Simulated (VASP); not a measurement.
Input of a VASP 6.6.1 run:

INCAR

```
  ALGO = Fast
  EDIFF = 1E-6
  ENCUT = 520
  GGA = PE
  ISIF = 2
  ISMEAR = 0
  LASPH = True
  LCHARG = False
  LREAL = False
  LWAVE = False
  NBANDS = 15
  NELM = 100
  PREC = Accurate
  SIGMA = 0.01
```

The input KPOINTS:

```
k-points
0
Gamma
  6 6 6
```

The input POSCAR:

```
YN
1.0
    0.0000000000      2.5566158904      2.5566158904
    2.5566158904      0.0000000000      2.5566158904
    2.5566158904      2.5566158904      0.0000000000
Y N
1 1
Direct
    0.0000000000      0.0000000000      0.0000000000
    0.7500000000      0.7500000000      0.7500000000
```

Potentials or basis: VASP PAW PBE potentials, release 64 (Y_sv, N).

The run is started by

```sh
$ cat potpaw_PBE.64/Y_sv/POTCAR potpaw_PBE.64/N/POTCAR > POTCAR
$ mpirun -np 1 vasp_std > vasp.out
```

(1) Predict the band gap on the k mesh.

(2) Estimate the pressure.

Answers

(1) 2.29 eV, indirect (least direct gap 2.31 eV).

(2) 12.7 GPa.

Time and hardware: the PBE single point behind this (2 atoms in its input) took 17 s of wall time on one MPI rank of Intel Xeon 6975P-C (Granite Rapids). The host was shared with other jobs.
